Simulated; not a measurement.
C under changes of volume

One of the cells (31.524 Å³/atom); the others are scaled copies at fixed shape and fractional positions:

```
C
1.0
     2.45623    0.00000    0.00000
    -1.22811    2.12716    0.00000
     0.00000    0.00000   24.13396
C
4
Direct
  0.66667 0.33333 0.57048
  0.33333 0.66667 0.42952
  0.00000 0.00000 0.42953
  0.00000 0.00000 0.57047
```

- Program: an electronic-structure code
- Functional: r2SCAN
- Potentials or basis: all-electron LAPW, scalar-relativistic
- Cutoff: 482 eV (chosen from the basis error)
- Basis error allowed: 0.002 eV/atom
- k mesh: 12 × 12 × 2
- Occupations: fermi-dirac, width 0.05 eV
- Spin: no spin polarisation

| volume (Å³/atom) | energy over the lowest point (meV/atom) | largest force (eV/Å) |
| --- | --- | --- |
| 29.632 | 30.29 | 0.029 |
| 30.263 | 12.89 | 0.025 |
| 30.893 | ? | ? |
| 31.524 | 0.00 | 0.018 |
| 32.154 | 3.28 | 0.015 |
| 32.785 | 12.26 | 0.012 |
| 33.415 | 26.48 | 0.010 |

What does the run at 30.893 Å³/atom give?

Energy over the lowest point 3.01 meV/atom; largest force 0.021 eV/Å.

Worked out: A Birch-Murnaghan fit of order 3 (a polynomial in V^(-2/3)) to the other rows has its minimum at 31.50 Å³/atom with B0 = V·E''(V) = 80 GPa and B' = 3.5 at fixed shape and positions, which overstates the stiffness. It gives 3.02 meV/atom at 30.893 Å³/atom, against the run's 3.01.

Energies are extrapolated to zero smearing.

Run times: 7 timed runs behind this (r2SCAN single point; inputs of 4 atoms) needed 24 to 31 s of wall time each (median 26 s), on 2 threads of Intel Xeon Platinum 8375C (Ice Lake). Launch command: `dft run input.yaml --threads 2 --pin off --max-ram 6144MiB --backend cpu --events-out ev --progress --plain --runs-dir out`. The hosts were shared, so the times are rough. The program was a development build.
